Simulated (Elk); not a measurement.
## CoSi2: Fourier components of the all-electron density

```
Co Si
1.0
     0.00000    2.65642    2.65642
     2.65642    0.00000    2.65642
     2.65642    2.65642    0.00000
Co Si
1 2
Direct
  0.00000 0.00000 0.00000
  0.75000 0.75000 0.75000
  0.25000 0.25000 0.25000
```

Atom numbers follow the list: Co1, Si2, Si3.

Structure from Materials Project entry mp-2379 (possibly hypothetical), not relaxed further.

Spin polarisation is left out, and whether a magnetic state lies lower isn't shown here.

All numbers below come from Elk 11.2.3 with local patches, DFT, PBE, all-electron APW+lo, Dirac cores, scalar-relativistic bands.

Settings: a Γ-centred 11×11×11 k mesh, Fermi–Dirac smearing of 0.0272 eV, R·Kmax = 8 on the mean sphere radius, lmax = 10, no spin polarisation; Elk's stock basis has no local orbital for empty d or f shells, so empty levels can lie too high; no run of a second program bears this one out, and levels, gaps and moments can depend on Elk's basis and start.

|F| is in electrons for the cell listed above (3 atoms), for atoms at rest (no thermal factor, no anomalous dispersion); h k l refer to that cell's reciprocal vectors, one member of each set of equal d and |F|.

```json
{"h k l": "1 0 0", "count": "8", "d (Å)": "3.0674", "sin θ/λ (1/Å)": "0.163", "F modulus (e)": "22.74"}
{"h k l": "1 0 1", "count": "6", "d (Å)": "2.6564", "sin θ/λ (1/Å)": "0.188", "F modulus (e)": "1.73"}
{"h k l": "1 0 -1", "count": "12", "d (Å)": "1.8784", "sin θ/λ (1/Å)": "0.266", "F modulus (e)": "35.76"}
{"h k l": "2 1 2", "count": "24", "d (Å)": "1.6019", "sin θ/λ (1/Å)": "0.312", "F modulus (e)": "?"}
{"h k l": "0 2 0", "count": "8", "d (Å)": "1.5337", "sin θ/λ (1/Å)": "0.326", "F modulus (e)": "0.99"}
{"h k l": "2 0 2", "count": "6", "d (Å)": "1.3282", "sin θ/λ (1/Å)": "0.376", "F modulus (e)": "30.15"}
{"h k l": "0 2 -1", "count": "24", "d (Å)": "1.2188", "sin θ/λ (1/Å)": "0.410", "F modulus (e)": "14.42"}
{"h k l": "2 -1 1", "count": "24", "d (Å)": "1.1880", "sin θ/λ (1/Å)": "0.421", "F modulus (e)": "?"}
{"h k l": "3 2 3", "count": "24", "d (Å)": "1.0845", "sin θ/λ (1/Å)": "0.461", "F modulus (e)": "26.31"}
{"h k l": "3 0 0", "count": "8", "d (Å)": "1.0225", "sin θ/λ (1/Å)": "0.489", "F modulus (e)": "12.39"}
{"h k l": "1 -2 -2", "count": "24", "d (Å)": "1.0225", "sin θ/λ (1/Å)": "0.489", "F modulus (e)": "12.47"}
{"h k l": "4 2 2", "count": "12", "d (Å)": "0.9392", "sin θ/λ (1/Å)": "0.532", "F modulus (e)": "23.40"}
{"h k l": "1 2 -2", "count": "48", "d (Å)": "0.8980", "sin θ/λ (1/Å)": "0.557", "F modulus (e)": "11.07"}
{"h k l": "3 3 4", "count": "24", "d (Å)": "0.8855", "sin θ/λ (1/Å)": "0.565", "F modulus (e)": "0.35"}
{"h k l": "3 0 3", "count": "6", "d (Å)": "0.8855", "sin θ/λ (1/Å)": "0.565", "F modulus (e)": "0.29"}
{"h k l": "1 3 4", "count": "24", "d (Å)": "0.8400", "sin θ/λ (1/Å)": "0.595", "F modulus (e)": "21.13"}
{"h k l": "0 4 1", "count": "24", "d (Å)": "0.8102", "sin θ/λ (1/Å)": "0.617", "F modulus (e)": "?"}
{"h k l": "4 2 4", "count": "24", "d (Å)": "0.8009", "sin θ/λ (1/Å)": "0.624", "F modulus (e)": "0.22"}
{"h k l": "0 0 4", "count": "8", "d (Å)": "0.7668", "sin θ/λ (1/Å)": "0.652", "F modulus (e)": "19.23"}
{"h k l": "4 0 3", "count": "24", "d (Å)": "0.7439", "sin θ/λ (1/Å)": "0.672", "F modulus (e)": "9.33"}
{"h k l": "0 3 -2", "count": "24", "d (Å)": "0.7439", "sin θ/λ (1/Å)": "0.672", "F modulus (e)": "9.28"}
{"h k l": "3 -2 1", "count": "24", "d (Å)": "0.7368", "sin θ/λ (1/Å)": "0.679", "F modulus (e)": "0.06"}
{"h k l": "2 5 1", "count": "48", "d (Å)": "0.7100", "sin θ/λ (1/Å)": "0.704", "F modulus (e)": "17.75"}
{"h k l": "1 1 5", "count": "24", "d (Å)": "0.6917", "sin θ/λ (1/Å)": "0.723", "F modulus (e)": "8.67"}
{"h k l": "4 2 -1", "count": "48", "d (Å)": "0.6917", "sin θ/λ (1/Å)": "0.723", "F modulus (e)": "8.71"}
{"h k l": "4 0 4", "count": "6", "d (Å)": "0.6641", "sin θ/λ (1/Å)": "0.753", "F modulus (e)": "16.59"}
{"h k l": "0 2 5", "count": "24", "d (Å)": "0.6491", "sin θ/λ (1/Å)": "0.770", "F modulus (e)": "8.23"}
{"h k l": "1 5 0", "count": "24", "d (Å)": "0.6443", "sin θ/λ (1/Å)": "0.776", "F modulus (e)": "0.33"}
{"h k l": "1 4 5", "count": "24", "d (Å)": "0.6443", "sin θ/λ (1/Å)": "0.776", "F modulus (e)": "0.40"}
{"h k l": "3 0 -3", "count": "12", "d (Å)": "0.6261", "sin θ/λ (1/Å)": "0.799", "F modulus (e)": "15.49"}
```

Fill in the row 2 -1 1.

|F| = 0.08 e.

Fill in the row 2 1 2.

|F| = 17.06 e.

Fill in the row 0 4 1.

|F| = 10.04 e.

What is F(000)?

The number of electrons in the cell, 55.

Time and hardware: the Elk run behind this (3 atoms in its input) took 73 s (wall time) on one thread (processor not recorded).
